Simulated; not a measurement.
CaTiO3 — electrostatic potentials at the Ca nuclei

Cell: a computed structure from the Materials Project (it need not be an observed phase), taken as it stands.

Space group Cmcm (No. 63); a = 7.6126, b = 7.6929, c = 7.6851 Å.

```
site  Wyckoff  site symmetry       x       y       z
 Ca1       4c            m2m  0.5000  0.9856  0.2500
 Ca3       4c            m2m  0.5000  0.4891  0.2500
  Ti       8d             -1  0.2500  0.2500  0.5000
  O9       8g            ..m  0.7049  0.7552  0.2500
 O13       8f            m..  0.5000  0.2088  0.0440
 O17       8e            2..  0.2058  0.0000  0.0000
```

One atom of each set is listed; the run and its k-mesh use a cell of 20 atoms with edges of 5.41, 5.41, 7.69 Å.

Method: Kohn–Sham DFT, PBE, plane waves and PAW, scalar-relativistic, 420 eV cutoff, Γ-centred 4×4×3 k-points, Fermi–Dirac smearing 0.02 eV.

The potential at a nucleus is that of all electrons and the other nuclei. A higher potential binds the core electrons more strongly, so differences between sites of one element are the initial-state part of core-level shifts.

(1) Rank the Ca sites by the potential at the nucleus, lowest first, and give each against the lowest.
A. Ca3: 10 O at 2.48–2.88 Å; also 2 O at 3.24 Å
B. Ca1: 4 O at 2.34–2.36 Å; also 8 O at 2.71–3.06 Å

Results:

(1) B (0.00 V), A (0.30 V).

Run time: the run behind this (20 atoms in its input) took 30 s on one thread of Arm Neoverse V2. Launch command: `dft run input.yaml --threads 1 --pin off --max-ram 2560MiB --backend cpu --events-out ev --progress --plain --runs-dir out`. The host was shared with other jobs. The program was a development build.
